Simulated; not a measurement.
## Relaxation of Zr₁₅RuO₃₂

These are results of DFT PBE, scalar-relativistic, plane waves, PAW, not measurements. Run with 420 eV cutoff, 2×2×2 k-mesh, shifted by half a step, Gaussian smearing of 0.01 eV, collinear spin.

What was changed: Ru on a Zr site (Wyckoff letter a), charge +0, atoms relaxed at the host's cell.

The starting moments weren't kept.

In a supercell of 48 atoms the defect feels its periodic images.

Command:

```bash
dft run input.yaml --threads 4 --pin off --max-ram 10240MiB --backend cpu --events-out ev --progress --plain --runs-dir out
```

Input:

```yaml
crystal:
  lattice:
    - [5.3237934941, -5.098096509, -5.12796744]
    - [-5.3237934941, -5.098096509, 5.12796744]
    - [-5.3237934941, 5.098096509, -5.12796744]
  atoms:
    - { symbol: Ru, position: [0.2579322405, 0.1175802472, 0.1097479895], spin: 2.0 }
    - { symbol: Zr, position: [0.7579322405, 0.1175802472, 0.6097479895] }
    - { symbol: Zr, position: [0.7579322405, 0.6175802472, 0.1097479895] }
    - { symbol: Zr, position: [0.2579322405, 0.6175802472, 0.6097479895] }
    - { symbol: Zr, position: [0.4921677422, 0.101815749, 0.8597479895] }
    - { symbol: Zr, position: [0.9921677422, 0.101815749, 0.3597479895] }
    - { symbol: Zr, position: [0.9921677422, 0.601815749, 0.8597479895] }
    - { symbol: Zr, position: [0.4921677422, 0.601815749, 0.3597479895] }
    - { symbol: Zr, position: [0.7421677422, 0.8824197528, 0.8903519933] }
    - { symbol: Zr, position: [0.2421677422, 0.8824197528, 0.3903519933] }
    - { symbol: Zr, position: [0.2421677422, 0.3824197528, 0.8903519933] }
    - { symbol: Zr, position: [0.7421677422, 0.3824197528, 0.3903519933] }
    - { symbol: Zr, position: [0.5079322405, 0.898184251, 0.1403519933] }
    - { symbol: Zr, position: [0.0079322405, 0.898184251, 0.6403519933] }
    - { symbol: Zr, position: [0.0079322405, 0.398184251, 0.1403519933] }
    - { symbol: Zr, position: [0.5079322405, 0.398184251, 0.6403519933] }
    - { symbol: O, position: [0.5165552414, 0.1543020733, 0.1362523778] }
    - { symbol: O, position: [0.0165552414, 0.1543020733, 0.6362523778] }
    - { symbol: O, position: [0.0165552414, 0.6543020733, 0.1362523778] }
    - { symbol: O, position: [0.5165552414, 0.6543020733, 0.6362523778] }
    - { symbol: O, position: [0.230218933, 0.8502899009, 0.0154644492] }
    - { symbol: O, position: [0.730218933, 0.8502899009, 0.5154644492] }
    - { symbol: O, position: [0.730218933, 0.3502899009, 0.0154644492] }
    - { symbol: O, position: [0.230218933, 0.3502899009, 0.5154644492] }
    - { symbol: O, position: [0.6651745483, 0.0352455162, 0.7654644492] }
    - { symbol: O, position: [0.1651745483, 0.0352455162, 0.2654644492] }
    - { symbol: O, position: [0.1651745483, 0.5352455162, 0.7654644492] }
    - { symbol: O, position: [0.6651745483, 0.5352455162, 0.2654644492] }
    - { symbol: O, position: [0.4819503046, 0.8696971364, 0.8862523778] }
    - { symbol: O, position: [0.9819503046, 0.8696971364, 0.3862523778] }
    - { symbol: O, position: [0.9819503046, 0.3696971364, 0.8862523778] }
    - { symbol: O, position: [0.4819503046, 0.3696971364, 0.3862523778] }
    - { symbol: O, position: [0.480218933, 0.9647544838, 0.3799290321] }
    - { symbol: O, position: [0.980218933, 0.9647544838, 0.8799290321] }
    - { symbol: O, position: [0.980218933, 0.4647544838, 0.3799290321] }
    - { symbol: O, position: [0.480218933, 0.4647544838, 0.8799290321] }
    - { symbol: O, position: [0.7319503046, 0.8456979267, 0.1122531681] }
    - { symbol: O, position: [0.2319503046, 0.8456979267, 0.6122531681] }
    - { symbol: O, position: [0.2319503046, 0.3456979267, 0.1122531681] }
    - { symbol: O, position: [0.7319503046, 0.3456979267, 0.6122531681] }
    - { symbol: O, position: [0.9151745483, 0.1497100991, 0.1299290321] }
    - { symbol: O, position: [0.4151745483, 0.1497100991, 0.6299290321] }
    - { symbol: O, position: [0.4151745483, 0.6497100991, 0.1299290321] }
    - { symbol: O, position: [0.9151745483, 0.6497100991, 0.6299290321] }
    - { symbol: O, position: [0.7665552414, 0.1303028636, 0.3622531681] }
    - { symbol: O, position: [0.2665552414, 0.1303028636, 0.8622531681] }
    - { symbol: O, position: [0.2665552414, 0.6303028636, 0.3622531681] }
    - { symbol: O, position: [0.7665552414, 0.6303028636, 0.8622531681] }
  host:
    lattice:
      - [5.3237934941, 0.0, 0.0]
      - [0.0, 5.098096509, 0.0]
      - [0.0, 0.0, 5.12796744]
    atoms:
      - { symbol: Zr, position: [0.0306040038, 0.7342355017, 0.7499000173] }
      - { symbol: Zr, position: [0.5306040038, 0.2657644983, 0.7499000173] }
      - { symbol: Zr, position: [0.9693959962, 0.2657644983, 0.2499000173] }
      - { symbol: Zr, position: [0.4693959962, 0.7342355017, 0.2499000173] }
      - { symbol: O, position: [0.2260007903, 0.4653950631, 0.501494454] }
      - { symbol: O, position: [0.3644645829, 0.9349556152, 0.6046065187] }
      - { symbol: O, position: [0.8644645829, 0.0650443848, 0.6046065187] }
      - { symbol: O, position: [0.7260007903, 0.5346049369, 0.501494454] }
      - { symbol: O, position: [0.1355354171, 0.9349556152, 0.1046065187] }
      - { symbol: O, position: [0.7739992097, 0.5346049369, 0.001494454] }
      - { symbol: O, position: [0.6355354171, 0.0650443848, 0.1046065187] }
      - { symbol: O, position: [0.2739992097, 0.4653950631, 0.001494454] }
basis:
  ecutwfc: 420
  xc_grid: 2
kpoints:
  mp_grid: { grid: [2, 2, 2], shift: [0.5, 0.5, 0.5] }
hamiltonian:
  xc: pbe
scf:
  occupations: { method: gaussian, width: 0.01 }
output:
  forces: true
  stress: false
  eigenvalues: true
  populations: true
  charged_corrections:
    defect_position: [0.25793224, 0.11758025, 0.10974799]
    epsilon: [[24.1194, 0.0, 0.0], [0.0, 32.312, 0.0], [0.0, 0.0, 30.5093]]
  write_density: true
  write_potential: true
  elf: true
  volumetric_format: npy
magnetization:
  spin_polarized: true
relax:
  adjacent_minimum: "off"
  f_tol: 0.025
  max_steps: 45
```

F is the free energy.

Steps:

```csv
step,F − F(1) (eV),largest force component (eV/Å)
1,0.0000,1.234
2,-0.2718,0.736
3,-0.3468,0.268
4,-0.3465,0.311
5,-0.3810,0.106
6,-0.4059,0.132
7,-0.4382,0.307
8,-0.4080,0.538
9,-0.4738,0.247
10,-0.4764,0.190
11,-0.4816,0.064
12,-0.4826,0.025
13,-0.4827,0.012
```

Relaxed structure:

```yaml
crystal:
  lattice:
    - [5.32379, -5.09810, -5.12797]
    - [-5.32379, -5.09810, 5.12797]
    - [-5.32379, 5.09810, -5.12797]
  atoms:
    - { symbol: Ru, position: [0.23381, 0.08844, 0.07346] }
    - { symbol: Zr, position: [0.76286, 0.11764, 0.61093] }
    - { symbol: Zr, position: [0.75670, 0.61726, 0.10865] }
    - { symbol: Zr, position: [0.24844, 0.61784, 0.60996] }
    - { symbol: Zr, position: [0.49127, 0.10463, 0.85320] }
    - { symbol: Zr, position: [0.99385, 0.10730, 0.35572] }
    - { symbol: Zr, position: [0.99022, 0.59585, 0.85931] }
    - { symbol: Zr, position: [0.49144, 0.60453, 0.36298] }
    - { symbol: Zr, position: [0.73475, 0.88102, 0.88978] }
    - { symbol: Zr, position: [0.24280, 0.88255, 0.38020] }
    - { symbol: Zr, position: [0.24395, 0.37845, 0.89666] }
    - { symbol: Zr, position: [0.73626, 0.38308, 0.39122] }
    - { symbol: Zr, position: [0.50459, 0.89783, 0.14085] }
    - { symbol: Zr, position: [0.00668, 0.89271, 0.62934] }
    - { symbol: Zr, position: [0.00867, 0.39584, 0.14275] }
    - { symbol: Zr, position: [0.50654, 0.40172, 0.64107] }
    - { symbol: O, position: [0.49852, 0.15384, 0.14481] }
    - { symbol: O, position: [0.01891, 0.15491, 0.63494] }
    - { symbol: O, position: [0.01244, 0.64956, 0.13334] }
    - { symbol: O, position: [0.50792, 0.66071, 0.64421] }
    - { symbol: O, position: [0.22688, 0.84566, 0.01961] }
    - { symbol: O, position: [0.73538, 0.85013, 0.52212] }
    - { symbol: O, position: [0.72939, 0.34752, 0.01955] }
    - { symbol: O, position: [0.23001, 0.35191, 0.51419] }
    - { symbol: O, position: [0.66625, 0.03742, 0.76537] }
    - { symbol: O, position: [0.17366, 0.04357, 0.25496] }
    - { symbol: O, position: [0.17139, 0.53661, 0.77317] }
    - { symbol: O, position: [0.67713, 0.54578, 0.27308] }
    - { symbol: O, position: [0.48157, 0.88098, 0.89128] }
    - { symbol: O, position: [0.98766, 0.87790, 0.38081] }
    - { symbol: O, position: [0.98640, 0.36639, 0.89067] }
    - { symbol: O, position: [0.51677, 0.40894, 0.41991] }
    - { symbol: O, position: [0.48554, 0.96053, 0.38368] }
    - { symbol: O, position: [0.97996, 0.96391, 0.87855] }
    - { symbol: O, position: [0.97791, 0.46072, 0.37938] }
    - { symbol: O, position: [0.48088, 0.45872, 0.88326] }
    - { symbol: O, position: [0.72476, 0.84209, 0.10846] }
    - { symbol: O, position: [0.23093, 0.84552, 0.60313] }
    - { symbol: O, position: [0.23939, 0.33569, 0.11851] }
    - { symbol: O, position: [0.73714, 0.34481, 0.61678] }
    - { symbol: O, position: [0.90967, 0.14620, 0.12632] }
    - { symbol: O, position: [0.41299, 0.14900, 0.62451] }
    - { symbol: O, position: [0.41275, 0.64623, 0.12967] }
    - { symbol: O, position: [0.93055, 0.65304, 0.63635] }
    - { symbol: O, position: [0.76463, 0.13044, 0.35825] }
    - { symbol: O, position: [0.26173, 0.12407, 0.85849] }
    - { symbol: O, position: [0.26367, 0.62766, 0.35825] }
    - { symbol: O, position: [0.76640, 0.63284, 0.86031] }
```

The run converged. It took 23 min on 4 threads of Arm Neoverse V2, on a shared host, peak memory 3.3 GiB.